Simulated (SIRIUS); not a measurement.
**As in SIRIUS: the effect of target pressure**

Crystal: As.

```
CELL_PARAMETERS angstrom
2.70368 0.00000 0.00000
0.00000 2.70368 0.00000
0.00000 0.00000 2.70368
ATOMIC_POSITIONS crystal
As 0.50000 0.50000 0.50000
```

This isn't the form of As at room conditions, which is rhombohedral.

Alike in all runs:

```yaml
Program: SIRIUS 7.12.0
Task: relaxation of cell and atoms
Functional: PBE
Potentials_or_basis: PseudoDojo 0.4.1 PBE standard (scalar relativistic)
Cutoff: 1152 eV
Density_cutoff: 4606 eV
k_mesh: 5 × 5 × 5
Occupations: fermi-dirac, width 0.05 eV
Spin: no spin polarisation
```

Each run relaxes the cell or the atoms first.

```csv
target pressure,relaxed volume (Å³/atom)
0 GPa,?
5 GPa,19.39
10 GPa,18.53
20 GPa,17.24
30 GPa,16.29
```

**Question.** What does the run with target pressure 0 GPa give?

**Answer.** Relaxed volume 20.48 Å³/atom.

Worked out: In Murnaghan's law V^(-B') rises as a straight line in P. The other rows fit best with B' = 3.8, V0 = 20.48 Å³/atom and B0 = 82 GPa, which gives 20.48 Å³/atom at 0 GPa, against the run's 20.48.

Caveats: all runs use coarse meshes; the volume moved by over 15 % (some runs).

Time and hardware: 5 timed runs behind this (PBE cell relaxation) took 8.4 to 11 s of wall time each (median 11 s), on one thread of Intel Xeon 6975P-C (Granite Rapids). The hosts were shared with other jobs, which can slow a run.
